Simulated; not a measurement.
# La2B6Ir9: what a change of scf.occupations.width, scf.occupations.method does

All numbers are calculated (PBE, no spin polarisation, no spin-orbit coupling; PAW set soft_2, 420 eV, k-mesh 4×4×4 shifted by half a step), not measured. These are the settings of the reference run.

Cell:

```
cell
1.0
    -5.5390    0.0000   -3.1802
     2.7695    4.7969   -3.1802
     2.7695   -4.7969   -3.1802
La B Ir
2 6 9
Direct
  0.3633 0.3551 0.3667
  0.9785 0.9700 0.9662
  0.6674 0.0003 0.3248
  0.3330 0.6662 0.0084
  0.9188 0.4152 0.6661
  0.3167 0.0170 0.6666
  0.0026 0.6600 0.3297
  0.6733 0.3308 0.0031
  0.1799 0.6640 0.6755
  0.8493 0.3237 0.3309
  0.4897 0.9796 0.9811
  0.3542 0.8440 0.3521
  0.0092 0.4839 0.0015
  0.6700 0.1541 0.6578
  0.9879 0.9684 0.4736
  0.6723 0.6612 0.1664
  0.3649 0.3457 0.8593
```

The reference run of this cell is solved again as a single point with these keys changed:

| key | reference run | changed run |
| --- | --- | --- |
| scf.occupations.width | 0.05 | not typed |
| scf.occupations.method | gaussian | tetrahedron |

Task: How does the changed run end?

Result: 

| quantity | reference run | changed run |
| --- | --- | --- |
| energy, changed less reference (meV an atom) | 0 | -0.1 |
| largest force (eV/Å) | 0.02 | 0.02 |
| gap on the mesh (eV) | 0.00 | 0.00 |

The results hardly move, so these settings together matter little here. It took 10 iterations from the trained starting density.

Caveats: a single point, atoms not relaxed again; the program warns that forces and stress by tetrahedra needn't match the slope of the energy.

Run times: 4 timed runs behind this (inputs of 6 to 18 atoms) needed 1.1 s to 2.3 min of wall time each, on 8 threads of AMD EPYC 9R45 (Zen 5). For example: PBE single point (18 atoms), 1.1 s; PBE cell relaxation (6 atoms), 4 s; PBE relaxation (17 atoms), 2.3 min. Launch command: `dft run input.yaml --threads 8 --pin off --max-ram 14336MiB --backend cpu --events-out ev --progress --plain --runs-dir out`. Each time covers all that its run computed. The hosts were shared with other jobs. The program was a development build.
